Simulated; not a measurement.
MnIr:

```
Ir Mn
1.0
     2.72590    0.00000    0.00000
     0.00000    2.72590    0.00000
     0.00000    0.00000    3.64300
Ir Mn
1 1
Direct
  0.00000 0.00000 0.00000
  0.50000 0.50000 0.50000
```

Base run:

- Program: an electronic-structure code
- Functional: PBEsol
- Potentials or basis: all-electron LAPW, scalar-relativistic
- Cutoff: 280 eV (chosen from the basis error)
- Basis error allowed: 0.001 eV/atom
- k mesh: 7 × 7 × 6
- Occupations: fermi-dirac, width 0.05 eV
- Spin: no spin polarisation

Its results: band gap on the k mesh none (metal or under the smearing width); pressure -26.6 GPa.

Q: The run is repeated on the same cell with these changes: spin from no spin polarisation to collinear spin, antiferromagnetic start. What comes out?

A: Band gap on the k mesh none (metal or under the smearing width); pressure -20.7 GPa; net moment -1.56 μB per cell; site moments Ir +0.11; Mn -1.67 μB.

Caveats: the k mesh is thin for a metal, which can move the energy by tens of meV per atom.

Time and hardware: of two timed runs behind this (PBEsol single point; inputs of 2 atoms), the shorter needed 8 s of wall time and the longer 27 s, on 2 threads of Arm Neoverse V2. The hosts were shared, so the times are rough. The program was a development build.
